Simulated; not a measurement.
# SrHg: pressure and energy less free atoms against volume per atom

All results are calculated. Periodic Kohn-Sham DFT of a crystal at fixed atoms; pressure and stress are positive in compression; the energy is the free energy less that of spherical unpolarised free atoms; site moments are those in the method's own spheres, positive along +z.

Cell of the first row (space group Pm-3m, No. 221):
```
CELL_PARAMETERS angstrom
3.87430 0.00000 0.00000
0.00000 3.87430 0.00000
0.00000 0.00000 3.87430
ATOMIC_POSITIONS crystal
Sr 0.50000 0.50000 0.50000
Hg 0.00000 0.00000 0.00000
```

Settings of every row: method all-electron LAPW; functional PBEsol; relativity scalar; k mesh 8x8x8; filling fermi-dirac; smearing width 0.08 eV; basis error target 1 meV/atom; nucleus gaussian.

Atom start moment: 0 on all atoms.

Limits: no spin-orbit coupling on heavy atoms.

| row | volume per atom (Å³) | pressure (GPa) | energy less free atoms (eV/atom) |
| --- | --- | --- | --- |
| 1 | 29.076 | 1.165 | -1.7675 |
| 2 | 29.695 | 0.378 | -1.7704 |
| 3 | 30.313 | -0.316 | -1.7705 |
| 4 | 30.623 | -0.633 | -1.7696 |
| 5 | 30.932 | -0.93 | -1.7681 |
| 6 | 31.241 | ? | ? |
| 7 | 31.551 | -1.472 | -1.7634 |
| 8 | 32.169 | -1.95 | -1.7568 |
| 9 | 32.788 | -2.372 | -1.7484 |

Question: what pressure and energy less free atoms should row 6 give?

Worked fit of pressure. Take u = (V_r/V)^(2/3) − 1 with V_r = 30.777 Å³ an atom, which is twice the finite (Eulerian) strain; such expansions in the strain, on which the Birch-Murnaghan equation of state is built, carry the rest volume and the bulk modulus. The shown rows have u = 0.03863, 0.02415, 0.01018, 0.00335, -0.00334, -0.01642, -0.02906, -0.04132. Least squares give pressure = −0.7834 + 44.362 × u + 150.44 × u² + 176 × u³ GPa; a parabola predicts inner rows, each left out in turn, worse (root mean square 0.0027 against 0.00017 GPa). All shown rows lie on it to the printed digit. The pressure vanishes at u = 0.0167, or V = 30.02 Å³ an atom, and there the bulk modulus at fixed shape and fractions is B = −V dP/dV = (2/3)(1 + u) dP/du = 33.6 GPa. The withheld row has u = -0.00993, so the fit gives −0.7834 + 44.362 × (-0.00993) + 150.44 × (-0.00993)² + 176 × (-0.00993)³ = -1.209 GPa.

The calculation gave -1.21 GPa. The fit lies 0.001 GPa (0.028 % of the column's range) above it, one unit of the last digit.

Worked fit of energy less free atoms. Take u = (V_r/V)^(2/3) − 1 with V_r = 30.777 Å³ an atom, which is twice the finite (Eulerian) strain; such expansions in the strain, on which the Birch-Murnaghan equation of state is built, carry the rest volume and the bulk modulus. The shown rows have u = 0.03863, 0.02415, 0.01018, 0.00335, -0.00334, -0.01642, -0.02906, -0.04132. Least squares give energy less free atoms = −1.76891 − 0.2251 × u + 6.673 × u² + 2.6 × u³ eV/atom; a parabola predicts inner rows, each left out in turn, worse (root mean square 4.6e-05 against 2.4e-05 eV/atom). All shown rows lie on it to the printed digit. Its lowest point lies at u = 0.0167, or V = 30.02 Å³ an atom, and the curvature there gives the bulk modulus at fixed shape and fractions, B = (4/9)(1 + u)² E″(u)/V = 33.4 GPa. The withheld row has u = -0.00993, so the fit gives −1.76891 − 0.2251 × (-0.00993) + 6.673 × (-0.00993)² + 2.6 × (-0.00993)³ = -1.7660 eV/atom.

The calculation gave -1.766 eV/atom. The fit meets it to the printed digit.

Time and hardware: 9 timed runs behind this (inputs of 2 atoms) took 14 to 27 s of wall time each (median 15 s), on one thread of Arm Neoverse V2. Launch command: `dft run input.yaml --threads 1 --pin off --max-ram 3072MiB --backend cpu --events-out ev --progress --plain --runs-dir out`. The hosts were shared, and the program was a development build.
